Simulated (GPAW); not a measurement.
The system is ZnPt.

```
Pt Zn
1.0
     2.86400    0.00000    0.00000
     0.00000    2.86400    0.00000
     0.00000    0.00000    3.51000
Pt Zn
1 1
Direct
  0.00000 0.00000 0.00000
  0.50000 0.50000 0.50000
```

Base run:

| Property | Result |
| --- | --- |
| Program | GPAW 26.7.0 |
| Functional | LDA |
| Potentials or basis | the program's PAW data sets (release 1.2.1) made for this functional |
| Cutoff | 600 eV |
| Basis | pw |
| k mesh | 9 × 9 × 8 |
| Occupations | fermi-dirac, width 0.05 eV |
| Spin | no spin polarisation |

Its results: pressure -11.4 GPa.

Problem. After a change of settings the same cell gave: pressure 6.9 GPa. Which change was it?
A. functional from LDA to PBEsol; potentials or basis from the program's PAW data sets (release 1.2.1) made for this functional to PAW data sets generated in the run's folder for this functional
B. functional from LDA to RPBE
C. functional from LDA to revPBE
D. functional from LDA to BLYP; potentials or basis from the program's PAW data sets (release 1.2.1) made for this functional to PAW data sets generated in the run's folder for this functional

Solution. B.

RPBE binds less tightly than LDA, so the same cell stands under more pressure.

Runs at the PBE level aren't shown here.

Wall times with 2 atoms in the input: LDA band structure, 41 s; BLYP band structure, 46 s; revPBE band structure, 46 s; RPBE band structure, 47 s; PBEsol band structure, 48 s. They ran on one thread of Arm Neoverse V2. The times give a sense of scale, and aren't a controlled comparison. The hosts were shared, so the times are rough.
